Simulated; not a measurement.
This script for a convergence test of the k-point mesh of GaN, space group P6_3mc with the DFT code, driven from Python holds a mistake.

Script `kconv.py`:
```python
"""Convergence of GaN with the k-point mesh."""

import dft as az
from tabulate import tabulate

gan = (
    az.Lattice.from_parameters(3.18, 3.18, 5.166, alpha=90, beta=90, gamma=120)
    .space_group(186)
    .atom("Ga", (1 / 3, 2 / 3, 0.0))
    .atom("N", (1 / 3, 2 / 3, 0.375))
)

base = (
    gan.calculation()
    .functional("lda")
    .basis(510)
    .occupations("fixed")
    .stress()
)

rows = []
for value in [1.0, 0.6, 0.4, 0.3]:
    data = base.kpoints(spacing=value).run(outdir="tmp").report
    rows.append((value, data["free_energy_ev"] / len(data["lattice"]["sites"]), data["n_iterations"], sum(data["stress_gpa"][i][i] for i in range(3)) / 3, data["n_kpoints"]))

print(tabulate(rows, headers=["spacing (1/A)", "F/atom (eV)", "iterations", "P (GPa)", "k-points"], floatfmt=".4f", tablefmt="github"))

# differences from the last row
for row in rows[:-1]:
    shift = 1000 * (row[1] - rows[-1][1])
    print(f"{row[0]}: {shift:+.2f} meV/atom" + ("  (within 5 meV)" if abs(shift) < 5 else ""))
```

```console
$ python kconv.py
Traceback (most recent call last):
  File "kconv.py", line 23, in <module>
    data = base.kpoints(spacing=value).run(outdir="tmp").report
           ~~~~~~~~~~~~~~~~~~~~~~~~~~~~~~~^^^^^^^^^^^^^^
TypeError: Calculation.run() got an unexpected keyword argument 'outdir'
```

Find the fault and give the corrected script.

The fault: run() has no such keyword. The change:

```diff
--- before
+++ after
@@ -22,3 +22,3 @@
 for value in [1.0, 0.6, 0.4, 0.3]:
-    data = base.kpoints(spacing=value).run(outdir="tmp").report
+    data = base.kpoints(spacing=value).run().report
     rows.append((value, data["free_energy_ev"] / len(data["lattice"]["sites"]), data["n_iterations"], sum(data["stress_gpa"][i][i] for i in range(3)) / 3, data["n_kpoints"]))
```

After the fix:

```console
$ python kconv.py
|   spacing (1/A) |   F/atom (eV) |   iterations |   P (GPa) |   k-points |
|-----------------|---------------|--------------|-----------|------------|
|          1.0000 |    -2040.9708 |            6 |   -4.3595 |          6 |
|          0.6000 |    -2041.0304 |            6 |   -4.5140 |          8 |
|          0.4000 |    -2041.0464 |            6 |   -4.5029 |         21 |
|          0.3000 |    -2041.0474 |            7 |   -4.4855 |         30 |
1.0: +76.59 meV/atom
0.6: +17.01 meV/atom
0.4: +1.02 meV/atom  (within 5 meV)
```

Of the deposited cell: the entry's cell lengths or inner coordinates differ somewhat from later room-temperature determinations. Pressure is positive in compression. The structure is a deposited one; some such entries were measured under pressure or heat, so a shift against it needn't be the functional's error alone. Shifts are counted from the finest mesh, which is itself no proven limit. Wall time of the script: 8.1 s on 1 thread of Arm Neoverse V1 (shared host), peak memory 0.39 GiB.
